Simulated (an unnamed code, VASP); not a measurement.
LiHF2: VASP beside the unnamed code

File INCAR:

```
ALGO = Normal
EDIFF = 1E-7
ENCUT = 520
GGA = PE
ISIF = 2
ISMEAR = -1
LASPH = True
LCHARG = False
LREAL = False
LWAVE = False
NBANDS = 17
NELM = 60
PREC = Accurate
SIGMA = 0.05
```

KPOINTS

```
k-points
0
Gamma
  11 11 11
```

The input POSCAR:

```
LiHF2
1.0
    1.4957552760      0.8635747113      4.4523318146
   -1.4957552760      0.8635747113      4.4523318146
    0.0000000000     -1.7271494225      4.4523318146
F Li H
2 1 1
Direct
    0.5866981200      0.5866981200      0.5866981200
    0.4133018800      0.4133018800      0.4133018800
    0.0000000000      0.0000000000      0.0000000000
    0.5000000000      0.5000000000      0.5000000000
```

File input.yaml:

```yaml
crystal:
  lattice:
    - [1.495755276, 0.8635747113, 4.4523318146]
    - [-1.495755276, 0.8635747113, 4.4523318146]
    - [0.0, -1.7271494225, 4.4523318146]
  atoms:
    - { symbol: F, position: [0.58669812, 0.58669812, 0.58669812] }
    - { symbol: F, position: [0.41330188, 0.41330188, 0.41330188] }
    - { symbol: Li, position: [0.0, 0.0, 0.0] }
    - { symbol: H, position: [0.5, 0.5, 0.5] }
hamiltonian:
  xc: pbe
  pseudopotentials: { kind: paw }
kpoints:
  mp_grid: { grid: [11, 11, 11] }
scf:
  occupations: { method: fermi_dirac, width: 0.05 }
output:
  forces: true
  stress: true
  eigenvalues: true
```

Change from the starting cell: volume scaled by 1.06.

Alike in both runs: task single point; functional PBE; k mesh 11 × 11 × 11; occupations fermi-dirac, width 0.05 eV; no spin polarisation.

|  | VASP | unnamed code |
| --- | --- | --- |
| version | VASP 6.6.1 | unnamed code |
| potentials or method | VASP PAW PBE potentials, release 64 (F, Li_sv, H) | unnamed-code PAW |
| plane-wave cutoff (eV) | 520 | 420 |
| valence electrons in the cell | 18 | 18 |

The unnamed code gave:

| Quantity | Value |
| --- | --- |
| gap on the k mesh at the Fermi level (eV) | 8.12 |
| least direct gap on the mesh (eV) | 8.31 |
| rms of the force components (eV/Å) | 0.137 |

**Question.** Which values does VASP return?

**Answer.** gap on the k mesh at the Fermi level (eV): 8.10; least direct gap on the mesh (eV): 8.29; rms of the force components (eV/Å): 0.110.

Atom by atom the forces differ by 0.026 eV/Å (rms over components). With one functional, cell and mesh, what is left measures potentials, basis and numerics.

Caveats: an odd mesh through Γ misses points on the zone boundary, where band edges often lie (VASP); odd divisions of the mesh miss points on the zone boundary, where band edges often lie, so the gap on the mesh can be too wide (unnamed code).

How long it took:

- unnamed code: 1.6 s of wall time on 2 threads of an Arm Neoverse V2, started by `dft run input.yaml --threads 2 --pin off --max-ram 5120MiB --backend cpu --events-out ev --progress --plain --runs-dir out`.

Each run was timed once on a shared host, so it is rough. A run may also have computed things that aren't shown. The unnamed code was a development build.
